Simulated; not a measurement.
# Structure optimisation: calcium, fcc

All numbers below come from DFT, PBEsol, plane waves (420 eV) with PAW, scalar-relativistic. The PAW files were generated under PBE, with cores re-solved for the functional.

k-point mesh 10×10×10, Fermi-Dirac smearing 0.1 eV, no spin polarisation. Cell and atoms relax.

Starting structure:

```
Ca
1.0
     0.00000    2.79420    2.79420
     2.79420    0.00000    2.79420
     2.79420    2.79420    0.00000
Ca
1
Direct
  0.00000 0.00000 0.00000
```

**Question.** The pressure at the start is -1.2 GPa. By how much does the volume change?

**Answer.** From 43.63 to 40.60 Å³ per atom, -6.9 %. The final cell has a = 5.456 Å.

**Question.** How much energy does the relaxation gain?

**Answer.** 11.5 meV per atom.

A run of the PBEsol relaxation behind this needed 1.3 s on 4 threads (processor not recorded). The program was a development build.
